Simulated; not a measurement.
# Settings and field gradients in MgH₁₂SO₉

Cell: a measured structure from the Crystallography Open Database (COD).

```cif
data_MgH12SO9
_symmetry_space_group_name_H-M 'R3:H'
_symmetry_Int_Tables_number 146
_cell_length_a 8.8027
_cell_length_b 8.8027
_cell_length_c 9.0552
_cell_angle_alpha 90.000
_cell_angle_beta 90.000
_cell_angle_gamma 120.000
loop_
_atom_site_label
_atom_site_type_symbol
_atom_site_symmetry_multiplicity
_atom_site_Wyckoff_symbol
_atom_site_fract_x
_atom_site_fract_y
_atom_site_fract_z
Mg Mg 3 a 0.0000 0.0000 0.0000
H2 H 9 b 0.2627 0.3486 0.5462
H5 H 9 b 0.9738 0.8182 0.7519
H8 H 9 b 0.5624 0.5210 0.4964
H11 H 9 b 0.7702 0.6379 0.4981
S S 3 a 0.0000 0.0000 0.4972
O15 O 9 b 0.1774 0.1270 0.5677
O18 O 9 b 0.3303 0.4757 0.5248
O21 O 9 b 0.6683 0.5313 0.4549
```

One atom of each set is listed; the run and its k-mesh use a cell of 23 atoms with edges of 5.91, 5.91, 5.91 Å.

Reference run. Computed with an electronic-structure code: DFT, PBE, plane waves and PAW, scalar-relativistic, 420 eV cutoff, Γ-centred 4×4×4 k-points, Fermi–Dirac smearing 0.02 eV.

It gives V_zz (10²¹ V/m²) S -21.3 (η 0.00), O21 -14.30 (η 0.70), H8 3.99 (η 0.13), among others. Each of these runs changes the input as listed (caps on SCF iterations aside):

A. scf.occupations.method: fermi_dirac → methfessel_paxton; scf.occupations.width: 0.02 → 0.005; hamiltonian.xc: pbe → rpbe; basis.ecutwfc: not typed → 450 eV
B. total_charge: not typed → 1; hamiltonian.pseudopotentials: {kind: paw} → {kind: nc}

(1) How does each run end, and how far do the gradients move?

Answers

(1) 

```csv
run,S V_zz (η),O21 V_zz (η),H8 V_zz (η),"largest change of a gradient tensor, all atoms",note
A,-21.4 (0.00),-14.68 (0.70),3.97 (0.13),0.38,converged; another functional
B,–,–,–,–,refused: output.efg without hamiltonian.pseudopotentials.kind: paw|paw_fr|all_electron or hamiltonian.pseudopotentials.kind: all_electron — the all-electron EFG reconstruction …
```

Run A moves a gradient tensor by up to 0.38, on O21 (V_zz from -14.30 to -14.68); against its own size the tensor moves most on O18 among sites above 0.3 (by 0.35, V_zz from -11.78 to -12.13).

Run A changes hamiltonian.xc, basis.ecutwfc together, so the table can't tell their shares apart.

On the reference run: The largest force is 1.4 eV/Å, so the atoms aren't at the calculated equilibrium and relaxing them would move these values. The lattice is static: at room temperature water may turn and average the couplings of its hydrogen.
